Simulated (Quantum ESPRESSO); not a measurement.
## CoPdO2 in Quantum ESPRESSO: convergence with density cutoff

Crystal: CoPdO2.

```xyz
4
Lattice="1.4317 0.8266 5.9578 -1.4317 0.8266 5.9578 0.0000 -1.6532 5.9578" Properties=species:S:1:pos:R:3 pbc="T T T"
Pd   -0.0285    0.0216    0.0450
Co   -0.0242    0.0261    8.9466
O     0.0379    0.0450    1.9807
O    -0.0189    0.0339   15.8832
```

The cell is a database's computed one.

The cell isn't the ideal one: atoms moved at random, drawn with an rms of 0.1 Å.

```yaml
Program: Quantum ESPRESSO 7.5
Task: single point
Functional: PBE
Potentials_or_basis: JTH 2.0 PBE
Cutoff: 612 eV
Density_cutoff: 2449 eV
k_mesh: 4 × 4 × 4
Occupations: cold, width 0.1 eV
Spin: collinear spin, ferromagnetic start
Starting_moments: "[0.0, 2.0, 0.0, 0.0] μB"
```

These are the settings of the first run; the series varies density cutoff, with any setting tied to it.

Hardware: 1 thread of Arm Neoverse V1 (shared host).

```
density cutoff  energy less the tightest run, at zero smearing (meV/atom)  pressure (GPa)  largest force (eV/Å)  SCF cycles  CPU time (s)  peak memory (GiB)
        180 Ry                                                      -3.50            0.54                 1.714          24           540               0.15
        225 Ry                                                      -1.82            0.65                 1.716          24           540               0.18
        270 Ry                                                      -0.75            0.76                 1.716          24           550               0.19
        315 Ry                                                      -1.19            0.79                 1.717          24           560               0.22
        360 Ry                                                      -0.17            0.60                 1.717          24           550               0.25
        450 Ry                                                       0.00            0.62                 1.718          24           560               0.32
        540 Ry                                      timed out after 310 s               -                     -           -             -                  -
```

Against the tightest run, the energy stays within 1 meV/atom from 360 Ry on; the pressure stays within 0.1 GPa from 360 Ry on; the largest force stays within 0.005 eV/Å from 180 Ry on. The tightest run that finished is the yardstick and may itself not be fully converged.

Caveat, for the tightest run too: the k mesh is coarse (spacing up to 0.64 Å⁻¹), so the values aren't converged; the cutoff is low for these files, which shifts pressure and relaxed volume; the starting moments collapsed, and a magnetic state may lie lower.
